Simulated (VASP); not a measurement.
Crystal: LaN.

```
La N
1.0
     4.13622    0.00000    0.00000
    -2.06811    3.58207    0.00000
     0.00000    0.00000    5.92259
La N
2 2
Cartesian
  0.0000 2.3880 5.9081
  2.0681 1.1940 2.9468
  0.0000 2.3880 2.4428
  2.0681 1.1940 5.4041
```

The cell comes from a database or a generator and needn't be the stable form of this composition.

Base run:

- Program: VASP 6.6.1
- Functional: r2SCAN
- Potentials or basis: VASP PAW PBE potentials, release 64 (La, N)
- Cutoff: 520 eV
- k mesh: 5 × 5 × 3
- Occupations: gaussian, width 0.01 eV
- Spin: no spin polarisation

Its results: band gap on the k mesh 1.53 eV, indirect (least direct gap 1.96 eV); pressure 0.0 GPa; largest force 0.024 eV/Å.

Question: The run is repeated on the same cell with these changes: k mesh from 5 × 5 × 3 to 6 × 6 × 4. What comes out?

Answer: Band gap on the k mesh 1.47 eV, indirect (least direct gap 1.83 eV); pressure -0.1 GPa; largest force 0.021 eV/Å.

Caveats: the PAW data sets were made with another functional, which shifts forces and pressure a little; spin-orbit coupling is left out, which moves the levels of the heavy elements; an odd mesh through Γ misses points on the zone boundary, where band edges often lie (some runs).

Run times: of two timed runs behind this (r2SCAN single point; inputs of 4 atoms), the shorter took 3 min of wall time and the longer 5.4 min, on one MPI rank of Intel Xeon Platinum 8375C (Ice Lake). Launch command: `mpirun -np 1 vasp_std > vasp.out`. The hosts were shared, so the times are rough.
